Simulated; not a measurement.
# Sr2PdO3: further runs on the relaxed cell, part 4 of 4

This session takes Sr2PdO3 and sets out to see how the gap depends on the functional and relax it again with other functionals.

DFT PBE, scalar-relativistic, plane waves, PAW. Earlier steps stand in the parts before. Steps at another level of theory say so in their titles or inputs.

## 7. The cell under PBEsol

input.yaml

```yaml
crystal:
  lattice:
    - [-1.7890117463, 2.0147517242, 6.4314914407]
    - [1.7890117463, -2.0147517242, 6.4314914407]
    - [1.7890117463, 2.0147517242, -6.4314914407]
  atoms:
    - { symbol: Sr, position: [0.3529553939, 0.3529553939, 0.0] }
    - { symbol: Sr, position: [0.6470446061, 0.6470446061, 0.0] }
    - { symbol: Pd, position: [0.0, 0.0, 0.0] }
    - { symbol: O, position: [0.5, 0.0, 0.5] }
    - { symbol: O, position: [0.1605145493, 0.1605145493, 0.0] }
    - { symbol: O, position: [0.8394854507, 0.8394854507, 0.0] }
basis:
  ecutwfc: 420
kpoints:
  mp_grid: { grid: [14, 14, 14] }
hamiltonian:
  xc: pbesol
scf:
  occupations: { method: gaussian, width: 0.01 }
output:
  forces: true
  stress: true
  eigenvalues: true
relax:
  adjacent_minimum: "off"
  f_tol: 0.005
  max_steps: 50
  cell: { stress_tol: 0.05 }
```

Run with:

```bash
$ dft run input.yaml --threads 1 --pin off --max-ram 2560MiB --backend cpu --events-out ev --progress --plain --runs-dir out
```

Output:

```text
Warning: RAYON_NUM_THREADS=1 ignored (pool sized by the plan → 1); use --threads N
basis.fft_grid_basis auto: the FFT boxes are laid along the combinations [[1, 0, 1], [0, 1, 1], [0, 0, 1]] of the cell's own vectors, 4.030, 3.578 and 6.973 Å long. The dense box has 27×24×48 points. Along the cell's own vectors, as sized, it would have 48×48×48, 3.56 times as many. Of the 8 symmetry operations that the crystal satisfies within crystal.symmetry.tolerance (time reversal apart; of a slab, those that keep its plane) the dense box along the cell's own vectors carries 8, and the one as laid loses 6 of those. basis.fft_grid_basis: typed keeps the cell's own vectors: state it where this run's energies or levels are differenced outside the engine with another run's, or held beside a run that keeps those vectors.
[... 8 set-up lines as earlier in the session ...]
Crystal: 6 atoms, lattice volume = 92.727 Å³
Basis set: ecut = 420 eV, 1783 PW (Γ), FFT grids on a1+a3, a2+a3, a3, exchange–correlation on 54×48×96 points (8 copies of the dense FFT grid, shifted against one another)
Bands: 34, of which v1, the nominal top of the filled ones, is band 28 counted from 1 (27 counted from 0)
[... 2 set-up lines as earlier in the session ...]
k-points: 428 of 2744
[... 13 set-up lines as earlier in the session ...]
SCF iter   1: F=—  HF=-15578.719354 eV  |F-HF|=—  |Δ(HF+E_count)|=         —  Δρ=1.43e-2  dr2=1.67e-1  ethr=1.77e-3  ⟨swp⟩=9.1  Hψ=77338  notcnv=0
preconditioner: auto → Resta (q_TF=auto, 2.508 Å⁻¹)  ε∞=5.0  [insulator: Δε(μ)=0.110 eV  Ē_g=12.783 eV  σ=0.010 eV  W_gap=1.00  n_scr=24 (ndim 8)  ℏωp=25.6 eV  f_vac=0.010  D(μ)=0.00/eV (n_scr^D=0)  ε∞_Penn≈5.0]
SCF iter   2: F=—  HF=-15578.680928 eV  |F-HF|=—  |Δ(HF+E_count)|=   3.84e-2  Δρ=4.47e-3  dr2=1.23e-2  ethr=2.98e-4  ⟨swp⟩=2.7  Hψ=29244  notcnv=0  defer=788
SCF iter   3: F=—  HF=-15578.679089 eV  |F-HF|=—  |Δ(HF+E_count)|=   1.84e-3  Δρ=1.59e-3  dr2=1.83e-3  ethr=2.19e-5  ⟨swp⟩=2.0  Hψ=21849  notcnv=0  defer=788
SCF iter   4: F=—  HF=-15578.678891 eV  |F-HF|=—  |Δ(HF+E_count)|=   1.98e-4  Δρ=7.60e-4  dr2=4.29e-4  ethr=3.26e-6  ⟨swp⟩=2.2  Hψ=16489  notcnv=0  defer=788
SCF iter   5: F=—  HF=-15578.678870 eV  |F-HF|=—  |Δ(HF+E_count)|=   2.06e-5  Δρ=1.33e-4  dr2=2.04e-5  ethr=7.67e-7  ⟨swp⟩=2.6  Hψ=24905  notcnv=0  defer=788
SCF iter   6: F=—  HF=-15578.678891 eV  |F-HF|=—  |Δ(HF+E_count)|=   2.10e-5  Δρ=2.37e-5  dr2=6.41e-7  ethr=3.64e-8  ⟨swp⟩=2.2  Hψ=20115  notcnv=0  defer=788
SCF iter   7: F=-15578.678892 eV  HF=-15578.678892 eV  |F-HF|=1.22e-8  |Δ(HF+E_count)|=   3.52e-7  Δρ=5.23e-6  dr2=2.59e-8  ethr=1.79e-10  ⟨swp⟩=11.2  Hψ=74111  notcnv=0
SCF 1 converged in 7 iterations: F = -15578.678892 eV  dr2 = 2.59e-8
relax step   1: F+E_penalty+E_count = -15578.67889183 eV  Δ(F+E_penalty+E_count) = +0.000e0 eV  max|allowed force component| = 2.277e-1 eV/Å  Δτ_max = 0.0000 Å  P = -5.137 GPa  Ω = 92.727 Å³  (7 SCF iters, dr2 threshold 1.00e-7 eV, accepted)
Crystal: 6 atoms, lattice volume = 85.172 Å³
Basis set: ecut = 420 eV, 1667 PW (Γ), FFT grids on a1+a3, a2+a3, a3, exchange–correlation on 54×48×96 points (8 copies of the dense FFT grid, shifted against one another)
Initial density: handed on by an earlier stage of this run
Initial wavefunctions: those handed on with the density
iter 1 solved again at ethr=5.37e-4 eV; its pass at ethr=3.10e-3 eV (dr2=3.01e-1 eV) is discarded
SCF iter   1: F=—  HF=-15578.770743 eV  |F-HF|=—  |Δ(HF+E_count)|=         —  Δρ=1.40e-2  dr2=3.03e-1  ethr=5.37e-4  ⟨swp⟩=1.9  Hψ=85109  notcnv=0
preconditioner: auto → Resta (q_TF=auto, 2.544 Å⁻¹)  ε∞=5.1  [insulator: Δε(μ)=0.236 eV  Ē_g=13.183 eV  σ=0.010 eV  W_gap=1.00  n_scr=24 (ndim 8)  ℏωp=26.7 eV  f_vac=0.001  D(μ)=0.00/eV (n_scr^D=0)  ε∞_Penn≈5.1]
SCF iter   2: F=—  HF=-15578.723225 eV  |F-HF|=—  |Δ(HF+E_count)|=   4.75e-2  Δρ=6.01e-3  dr2=7.51e-2  ethr=5.37e-4  ⟨swp⟩=2.1  Hψ=17063  notcnv=0
SCF iter   3: F=—  HF=-15578.704613 eV  |F-HF|=—  |Δ(HF+E_count)|=   1.86e-2  Δρ=1.78e-3  dr2=6.89e-3  ethr=1.34e-4  ⟨swp⟩=3.2  Hψ=20954  notcnv=0  defer=119
SCF iter   4: F=—  HF=-15578.702695 eV  |F-HF|=—  |Δ(HF+E_count)|=   1.92e-3  Δρ=5.41e-4  dr2=2.50e-4  ethr=1.23e-5  ⟨swp⟩=3.0  Hψ=24960  notcnv=0  defer=676
SCF iter   5: F=—  HF=-15578.702670 eV  |F-HF|=—  |Δ(HF+E_count)|=   2.47e-5  Δρ=1.62e-4  dr2=2.15e-5  ethr=4.46e-7  ⟨swp⟩=2.1  Hψ=20788  notcnv=0  defer=676
SCF iter   6: F=—  HF=-15578.702667 eV  |F-HF|=—  |Δ(HF+E_count)|=   3.01e-6  Δρ=4.71e-5  dr2=1.93e-6  ethr=3.84e-8  ⟨swp⟩=2.0  Hψ=23186  notcnv=0  defer=676
SCF iter   7: F=-15578.702667 eV  HF=-15578.702667 eV  |F-HF|=1.07e-9  |Δ(HF+E_count)|=   2.86e-8  Δρ=8.59e-6  dr2=5.46e-8  ethr=1.07e-9  ⟨swp⟩=10.4  Hψ=71180  notcnv=0
SCF 2 converged in 7 iterations: F = -15578.702667 eV  dr2 = 5.46e-8
relax step   2: F+E_penalty+E_count = -15578.70266694 eV  Δ(F+E_penalty+E_count) = -2.378e-2 eV  max|allowed force component| = 3.611e-1 eV/Å  Δτ_max = 0.0223 Å  P = +3.783 GPa  Ω = 85.172 Å³  energy of the carried Pulay correction = +2.156e-2 eV  (7 SCF iters, dr2 threshold 6.00e-7 eV, accepted)
Crystal: 6 atoms, lattice volume = 88.683 Å³
Basis set: ecut = 420 eV, 1735 PW (Γ), FFT grids on a1+a3, a2+a3, a3, exchange–correlation on 54×48×96 points (8 copies of the dense FFT grid, shifted against one another)
iter 1 solved again at ethr=1.03e-4 eV; its pass at ethr=3.10e-3 eV (dr2=5.79e-2 eV) is discarded
SCF iter   1: F=—  HF=-15578.772631 eV  |F-HF|=—  |Δ(HF+E_count)|=         —  Δρ=7.16e-3  dr2=5.90e-2  ethr=1.03e-4  ⟨swp⟩=2.6  Hψ=79668  notcnv=0
preconditioner: auto → Resta (q_TF=auto, 2.527 Å⁻¹)  ε∞=5.0  [insulator: Δε(μ)=0.138 eV  Ē_g=13.075 eV  σ=0.010 eV  W_gap=1.00  n_scr=24 (ndim 8)  ℏωp=26.2 eV  f_vac=0.007  D(μ)=0.00/eV (n_scr^D=0)  ε∞_Penn≈5.0]
SCF iter   2: F=—  HF=-15578.762308 eV  |F-HF|=—  |Δ(HF+E_count)|=   1.03e-2  Δρ=3.23e-3  dr2=1.36e-2  ethr=1.03e-4  ⟨swp⟩=3.0  Hψ=21462  notcnv=0
SCF iter   3: F=—  HF=-15578.758751 eV  |F-HF|=—  |Δ(HF+E_count)|=   3.56e-3  Δρ=8.60e-4  dr2=1.26e-3  ethr=2.43e-5  ⟨swp⟩=4.0  Hψ=27887  notcnv=0  defer=1
SCF iter   4: F=—  HF=-15578.758363 eV  |F-HF|=—  |Δ(HF+E_count)|=   3.88e-4  Δρ=2.21e-4  dr2=4.63e-5  ethr=2.24e-6  ⟨swp⟩=2.9  Hψ=23029  notcnv=0  defer=3
SCF iter   5: F=—  HF=-15578.758342 eV  |F-HF|=—  |Δ(HF+E_count)|=   2.18e-5  Δρ=7.22e-5  dr2=4.49e-6  ethr=8.26e-8  ⟨swp⟩=2.1  Hψ=21790  notcnv=0  defer=3
SCF iter   6: F=-15578.758341 eV  HF=-15578.758341 eV  |F-HF|=2.43e-7  |Δ(HF+E_count)|=   1.74e-7  Δρ=2.55e-5  dr2=5.10e-7  ethr=1.07e-9  ⟨swp⟩=7.5  Hψ=69623  notcnv=0
SCF 3 converged in 6 iterations: F = -15578.758341 eV  dr2 = 5.10e-7
relax step   3: F+E_penalty+E_count = -15578.75834113 eV  Δ(F+E_penalty+E_count) = -5.567e-2 eV  max|allowed force component| = 8.931e-2 eV/Å  Δτ_max = 0.0287 Å  P = -0.171 GPa  Ω = 88.683 Å³  energy of the carried Pulay correction = +1.132e-2 eV  (6 SCF iters, dr2 threshold 6.00e-7 eV, accepted)
[... 11 lines left out ...]
relax step   4: F+E_penalty+E_count = -15578.75880484 eV  Δ(F+E_penalty+E_count) = -4.637e-4 eV  max|allowed force component| = 5.718e-2 eV/Å  Δτ_max = 0.0110 Å  P = -0.082 GPa  Ω = 88.665 Å³  energy of the carried Pulay correction = +1.137e-2 eV  (6 SCF iters, dr2 threshold 4.98e-7 eV, accepted)
[... 12 lines left out ...]
relax step   5: F+E_penalty+E_count = -15578.75969818 eV  Δ(F+E_penalty+E_count) = -8.933e-4 eV  max|allowed force component| = 3.368e-4 eV/Å  Δτ_max = 0.0046 Å  P = -0.001 GPa  Ω = 88.538 Å³  energy of the carried Pulay correction = +1.173e-2 eV  (6 SCF iters, dr2 threshold 2.15e-7 eV, accepted)
[... 10 lines left out ...]
relax step   6: F+E_penalty+E_count = -15578.75039834 eV  Δ(F+E_penalty+E_count) = +9.300e-3 eV  max|allowed force component| = 2.269e-4 eV/Å  Δτ_max = 0.0000 Å  P = -0.181 GPa  Ω = 88.538 Å³  stress off target by 1.92e-1 GPa  SCF on the basis re-selected at this cell (its energy is not comparable with the rows above)  (6 SCF iters)
[... 12 lines left out ...]
relax step   7: F+E_penalty+E_count = -15578.75092374 eV  Δ(F+E_penalty+E_count) = -5.254e-4 eV  max|allowed force component| = 2.057e-4 eV/Å  Δτ_max = 0.0002 Å  P = -0.002 GPa  Ω = 88.387 Å³  energy of the carried Pulay correction = +4.370e-4 eV  (6 SCF iters, dr2 threshold 9.24e-8 eV, accepted)
iter 1 solved again at ethr=2.21e-6 eV; its pass at ethr=3.10e-3 eV (dr2=1.24e-3 eV) is discarded
SCF iter   1: F=—  HF=-15578.750487 eV  |F-HF|=—  |Δ(HF+E_count)|=         —  Δρ=1.51e-5  dr2=5.89e-8  ethr=2.21e-6  ⟨swp⟩=3.2  Hψ=115319  notcnv=0
eigensolver tolerance schedule: the retry pair's looser diagonalisation over-reported the residual by 20984.82 of it (diagonalisation noise at an unbounded share of the residual, at the tolerance the schedule requests for it); recorded, not acted on — ethr = c·dr2/N_el stays at c = 1.0e-1
preconditioner: auto → Resta (q_TF=auto, 2.528 Å⁻¹)  ε∞=5.0  [insulator: Δε(μ)=0.188 eV  Ē_g=13.075 eV  σ=0.010 eV  W_gap=1.00  n_scr=24 (ndim 8)  ℏωp=26.2 eV  f_vac=0.005  D(μ)=0.00/eV (n_scr^D=0)  ε∞_Penn≈5.0]
SCF iter   2: F=—  HF=-15578.750484 eV  |F-HF|=—  |Δ(HF+E_count)|=   2.83e-6  Δρ=7.22e-6  dr2=1.77e-8  ethr=1.05e-10  ⟨swp⟩=4.0  Hψ=42092  notcnv=0
SCF iter   3: F=—  HF=-15578.750484 eV  |F-HF|=—  |Δ(HF+E_count)|=   4.31e-9  Δρ=3.97e-6  dr2=4.13e-9  ethr=3.16e-11  ⟨swp⟩=1.8  Hψ=18460  notcnv=0
SCF iter   4: F=—  HF=-15578.750484 eV  |F-HF|=—  |Δ(HF+E_count)|=   2.81e-9  Δρ=4.01e-7  dr2=1.13e-10  ethr=7.38e-12  ⟨swp⟩=2.0  Hψ=19879  notcnv=0
iter 5 did not close the SCF: its close was put off for the readings that it lacked (scf_convergence_deferred on its scf_iter line)
SCF iter   5: F=-15578.750484 eV  HF=-15578.750484 eV  |F-HF|=1.09e-11  |Δ(HF+E_count)|=  7.28e-12  Δρ=1.14e-7  dr2=1.25e-11  ethr=1.00e-12  ⟨swp⟩=1.0  Hψ=14556  notcnv=0
iter 6 did not close the SCF: its close was put off for the readings that it lacked (scf_convergence_deferred on its scf_iter line)
SCF iter   6: F=-15578.750484 eV  HF=-15578.750484 eV  |F-HF|=1.82e-12  |Δ(HF+E_count)|=  3.64e-12  Δρ=3.72e-8  dr2=1.91e-12  ethr=1.00e-12  ⟨swp⟩=1.0  Hψ=14552  notcnv=0
iter 7 did not close the SCF: its close was put off for the readings that it lacked (scf_convergence_deferred on its scf_iter line)
SCF iter   7: F=-15578.750484 eV  HF=-15578.750484 eV  |F-HF|=1.82e-12  |Δ(HF+E_count)|=  1.82e-12  Δρ=1.25e-8  dr2=1.92e-13  ethr=1.00e-12  ⟨swp⟩=1.0  Hψ=14552  notcnv=0
iter 8 did not close the SCF: its close was put off for the readings that it lacked (scf_convergence_deferred on its scf_iter line)
SCF iter   8: F=-15578.750484 eV  HF=-15578.750484 eV  |F-HF|=7.28e-12  |Δ(HF+E_count)|=  5.46e-12  Δρ=2.51e-9  dr2=5.42e-15  ethr=1.00e-12  ⟨swp⟩=1.0  Hψ=14552  notcnv=0
SCF iter   9: F=-15578.750484 eV  HF=-15578.750484 eV  |F-HF|=5.46e-12  |Δ(HF+E_count)|=  7.28e-12  Δρ=9.07e-10  dr2=7.81e-16  ethr=1.00e-12  ⟨swp⟩=1.7  Hψ=33682  notcnv=0
SCF 8 converged in 9 iterations: F = -15578.750484 eV  dr2 = 7.81e-16
relax step   8: F+E_penalty+E_count = -15578.75048426 eV  Δ(F+E_penalty+E_count) = +4.395e-4 eV  max|allowed force component| = 1.955e-4 eV/Å  Δτ_max = 0.0000 Å  P = -0.006 GPa  Ω = 88.387 Å³  stress off target by 9.08e-3 GPa  SCF on the basis re-selected at this cell (its energy is not comparable with the rows above)  (9 SCF iters)
basis re-selected at this cell: Δ(F+E_penalty+E_count) = +4.395e-4 eV, ΔP = -0.005 GPa vs the last step (what re-selecting the basis moved, of the pressure what is left beyond the Pulay correction that the steps carried, after the strain that the cell walked since its last selection, with what the two solves' SCF thresholds leave and, on support functions, any second-order correction that the steps lacked; it is no measure of the basis error at this ecutwfc). This SCF's stress stands 9.08e-3 GPa from its target on what of the cell is left free (relax.cell.stress_tol is 5.00e-2 GPa) and its largest allowed force component is 1.96e-4 eV/Å (relax.f_tol is 5.00e-3 eV/Å): within both
SCF converged after 9 iterations
Free energy (F): -15578.750484 eV
Harris-Foulkes:  -15578.750484 eV  (|F-HF|=5.46e-12)
Internal energy: -15578.750484 eV  (E = F + TS)
E sigma→0 (E₀):  -15578.750484 eV
Fermi energy:    10.953830 eV
--- Per-component energies (eV) ---
  E_band       = -359.133608
  E_kinetic    = 1531.079360
  E_local      = -5018.955841  (includes V_loc(G=0)·N_el)
  E_nonlocal   = 771.468154
  E_hartree    = 1846.998557
  E_xc         = -732.665734
  E_vxc        = -818.889210  (∫ρ·V_xc dr)
  E_paw        = -9429.501719  (= ΣΔE_a)
  E_vpaw       = -517.840674  (= ΣTr[D̂ρ^β])
  E_aug_tail   = 0.007487  (compensation charges beyond the density's cutoff)
  E_ewald      = -4547.857831
  E_core_change = 0.677083  (= ΣΔE_core)
  E_smearing   = -0.000000  (= −TS)
  E_closure    = -0.000000  (closes the sum)
  Σ components = -15578.750484   (vs F -15578.750484, Δ=0.00e0)
--- Forces (eV/Å), atoms counted from 1 ---
  atom   1  Sr     0.00000000     0.00000000    -0.00019553
  atom   2  Sr     0.00000000     0.00000000     0.00019553
  atom   3  Pd     0.00000000     0.00000000    -0.00000000
  atom   4  O      0.00000000     0.00000000     0.00000000
  atom   5  O      0.00000000     0.00000000     0.00006316
  atom   6  O      0.00000000     0.00000000    -0.00006316
  max |Σ_I F_I| component: 2.71e-20 eV/Å
--- Stress (GPa, compression-positive) ---
       -0.008978       0.000000       0.000000
        0.000000      -0.009081       0.000000
        0.000000       0.000000      -0.001145
  P = ⅓ Tr σ = -0.0064 GPa (-0.064 kbar)
--- Band table (eV; the first three rows and the last of 428) ---
  k-point 0: bands = ["-73.6899", "-39.7202", "-39.6549", "-38.9508", "-22.4633", "-22.3655", "-7.7362", "-6.4746", "-6.1176", "-4.5699", "-4.3887", "-4.3112", "-4.2186", "-4.1008", "-4.0705", "5.9164", "6.8032", "7.1272", "7.1887", "7.6667", "7.8800", "7.8945", "8.4712", "8.8754", "9.2329", "9.2365", "9.7887", "10.2527", "11.0479", "13.7805", "14.2429", "14.8610", "16.7889", "16.9659"]
  k-point 1: bands = ["-73.6899", "-39.7204", "-39.6549", "-38.9514", "-22.4569", "-22.3631", "-7.7064", "-6.5340", "-6.1916", "-4.5375", "-4.3930", "-4.3114", "-4.1814", "-4.0658", "-4.0506", "5.8962", "6.5471", "6.7328", "7.5128", "7.6033", "7.6034", "7.9895", "8.6795", "8.9178", "9.0449", "9.2123", "9.7638", "10.2073", "11.3125", "13.9552", "14.4401", "15.0704", "16.9413", "17.0382"]
  k-point 2: bands = ["-73.6898", "-39.7210", "-39.6547", "-38.9529", "-22.4390", "-22.3566", "-7.6252", "-6.6538", "-6.3371", "-4.5549", "-4.4490", "-4.2976", "-4.0796", "-4.0105", "-3.9532", "5.7755", "6.0274", "6.3248", "7.2150", "7.4225", "7.7722", "8.1148", "8.5171", "8.9946", "9.1374", "9.2315", "9.7750", "10.1113", "11.8922", "14.3760", "14.9649", "15.6056", "16.9668", "17.3079"]
  k-point 427: bands = ["-73.6899", "-39.7202", "-39.6549", "-38.9508", "-22.4407", "-22.3885", "-7.7767", "-6.3179", "-6.1690", "-4.5904", "-4.3663", "-4.3557", "-4.3495", "-4.1714", "-3.8968", "5.9961", "6.8360", "7.1442", "7.5255", "7.6393", "7.7983", "7.8879", "8.1636", "8.4721", "8.9354", "9.0700", "10.1918", "10.5069", "11.0718", "13.8654", "14.9051", "15.6037", "15.9303", "16.1897"]
--- Relaxed structure (6 steps of the walk, 6 accepted, 2 SCFs on fresh bases) ---
  F+E_penalty+E_count = -15578.75048426 eV   max|allowed force component| = 1.955e-4 eV/Å   (the final SCF, on the basis selected at the relaxed cell)
  cell:  # Å, volume = 88.3873 Å³
    - [-1.7561541444734123, 1.9847611421751508, 6.3395614778083385]
    - [1.7561541444734123, -1.9847611421751508, 6.3395614778083385]
    - [1.7561541444734123, 1.9847611421751508, -6.3395614778083385]
  atoms:
    - { symbol: Sr, position: [0.3529175617937359, 0.3529175617937359, -1.8590863813853698e-18] }
    - { symbol: Sr, position: [0.6470824382062639, 0.6470824382062639, -3.3896816869427346e-18] }
    - { symbol: Pd, position: [2.247694659903028e-20, 2.2476946599030334e-20, 1.7843059865975608e-35] }
    - { symbol: O, position: [0.49999999999999994, -2.349098460242683e-19, 0.49999999999999994] }
    - { symbol: O, position: [0.16039948261298656, 0.16039948261298656, -8.6228981291269e-19] }
    - { symbol: O, position: [0.8396005173870135, 0.8396005173870135, -4.386478255415415e-18] }
```

Run time: 5 min. Hardware: 1 thread of Intel Xeon 6975P-C (Granite Rapids), shared host; peak memory 1.2 GiB.

Step by step:

| step | E - E(step 1) (eV/cell) | largest force component (eV/Å) | pressure (GPa) | volume (Å³) |
| --- | --- | --- | --- | --- |
| 1 | 0.0000 | 0.2277 | -5.14 | 92.73 |
| 2 | -0.0238 | 0.3611 | 3.78 | 85.17 |
| 3 | -0.0794 | 0.0893 | -0.17 | 88.68 |
| 4 | -0.0799 | 0.0572 | -0.08 | 88.67 |
| 5 | -0.0808 | 0.0003 | 0.00 | 88.54 |
| 6 | -0.0715 | 0.0002 | -0.18 | 88.54 |
| 7 | -0.0720 | 0.0002 | 0.00 | 88.39 |
| 8 | -0.0716 | 0.0002 | -0.01 | 88.39 |

Step 1 is the start. Steps 6, 8 each repeat the geometry before them on a plane-wave basis chosen anew, so the energy can jump there without any move.

Lengths and angles in the start's conventional setting:

|  | before | after | change |
| --- | --- | --- | --- |
| a (Å) | 3.578 | 3.512 | -1.8 % |
| b (Å) | 4.030 | 3.970 | -1.5 % |
| c (Å) | 12.863 | 12.679 | -1.4 % |
| volume (Å³/atom) | 15.45 | 14.73 | -4.7 % |
| shortest distance (Å) | 2.015 | 1.985 | -1.5 % |
| space group (0.01 Å) | Immm | Immm | same |

The run keeps the 8 symmetry operations of the start, so it could not have lowered the symmetry.

## 8. Changed: hubbard.sites [{species: Pd, l: d, u_eff: 1.0}], hubbard.double_counting fll, chi_scale 0.3

input.yaml

```yaml
crystal:
  lattice:
    - [-1.7561541445, 1.9847611422, 6.3395614778]
    - [1.7561541445, -1.9847611422, 6.3395614778]
    - [1.7561541445, 1.9847611422, -6.3395614778]
  atoms:
    - { symbol: Sr, position: [0.3529175618, 0.3529175618, 0.0] }
    - { symbol: Sr, position: [0.6470824382, 0.6470824382, 0.0] }
    - { symbol: Pd, position: [0.0, 0.0, 0.0] }
    - { symbol: O, position: [0.5, 0.0, 0.5] }
    - { symbol: O, position: [0.1603994826, 0.1603994826, 0.0] }
    - { symbol: O, position: [0.8396005174, 0.8396005174, 0.0] }
basis:
  ecutwfc: 420
kpoints:
  mp_grid: { grid: [14, 14, 14] }
hamiltonian:
  xc: pbesol
  hubbard: { sites: [{ species: Pd, l: d, u_eff: 1.0 }], double_counting: fll }
scf:
  occupations: { method: gaussian, width: 0.01 }
  initial_density: { chi_scale: 0.3 }
output:
  forces: true
  eigenvalues: true
  stress: true
```

Run with:

```bash
$ dft run input.yaml --threads 1 --pin off --max-ram 2560MiB --backend cpu --events-out ev --progress --plain --runs-dir out
```

Output (excerpt; [...] marks lines left out):

```text
Warning: RAYON_NUM_THREADS=1 ignored (pool sized by the plan → 1); use --threads N
[...]
Sr: projections on atomic orbitals take those of the free atom [Ar 3d10] 4s2 4p6 5s2, of charge +0.00 (hamiltonian.pseudopotentials.projection_atoms); the dataset's partial waves leave at most 2.8e-6 of an orbital's norm unspanned inside its sphere
[...]
  atom   3  Pd     0.00000000     0.00000000     0.00000000
  atom   4  O      0.00000000     0.00000000     0.00000000
  atom   5  O      0.00000000     0.00000000     0.04170277
  atom   6  O      0.00000000     0.00000000    -0.04170277
[...]
--- Stress (GPa, compression-positive) ---
       -0.127009       0.000000       0.000000
        0.000000       0.262321       0.000000
        0.000000       0.000000       0.279913
  P = ⅓ Tr σ = 0.1384 GPa (1.384 kbar)
--- Band table (eV; the first three rows and the last of 428) ---
[...]
Occupation matrices written to <dir>
```

It took 73 s on 1 thread of Intel Xeon 6975P-C (Granite Rapids), shared host; peak memory 1.8 GiB.

```
    run     ending                                         energy change  pressure (GPa)  gap (eV)  force (eV/Å)  cycles   time
 step 7  converged                                                     0             0.0      0.19          0.00       -  5 min
variant  converged  +56.2 meV/atom (U changed: no physical gain or loss)             0.1      0.41          0.04      11   73 s
```

Changing the Hubbard U and start moves the energy by +56.2 meV/atom, and the gap on the mesh goes from 0.19 to 0.41 eV and the largest force goes from 0.00 to 0.04 eV/Å. The U term adds an energy of its own, so the shift says nothing about which run is better. U shifts the shell's levels, filled ones down and empty ones up, which widens the gap here.

## 9. One structure, several functionals

Lengths are those of the vectors of the cell that was run.

```
functional  a (Å)  b (Å)  c (Å)  volume (Å³/atom)  against the listed cell  gap on the mesh (eV)
       PBE  6.973  6.973  6.973             15.45                   +2.7 %                  0.21
    PBEsol  6.871  6.871  6.871             14.73                   -2.1 %                  0.19
```

## 10. Outcome

The summary covers parts 1 to 4.

| quantity | value |
| --- | --- |
| gap (r2SCAN) | 0.54 eV, indirect on the path |
| Bader charges (r2SCAN) | Sr +1.57, Pd +0.72, O -1.32 to -1.22 e |
| gap over the zone (r2SCAN) | 0.54 eV, indirect |
| valence top, conduction bottom (fractional k) (r2SCAN) | (0.000, 0.500, 0.500), (0.000, 0.000, 0.000) |
| hole masses (r2SCAN) | 0.61 to 29.00 m0 along the directions sampled |
| electron masses (r2SCAN) | 0.18 to 6.29 m0 along the directions sampled |
| gap (PBEsol) | 0.13 eV, indirect on the path |
| Bader charges (PBEsol) | Sr +1.52, Pd +0.64, O -1.26 to -1.16 e |
| step 8, run with hubbard.sites [{species: Pd, l: d, u_eff: 1.0}], hubbard.double_counting fll, chi_scale 0.3 (against step 7) | +56.2 meV/atom; the gap on the mesh goes from 0.19 to 0.41 eV; the largest force goes from 0.00 to 0.04 eV/Å |

In words: The gap runs from 0.13 eV with PBEsol to 0.54 eV with r2SCAN. At this fixed cell PBEsol gives -5.1 GPa, so it would relax to a smaller volume. r2SCAN cost 2 times the CPU time of PBE on a shared host. The volumes rise in the order PBEsol, PBE, over 4.9 %. PBEsol comes nearest to the reported cell (-2.1 %), which holds thermal expansion that these runs lack.
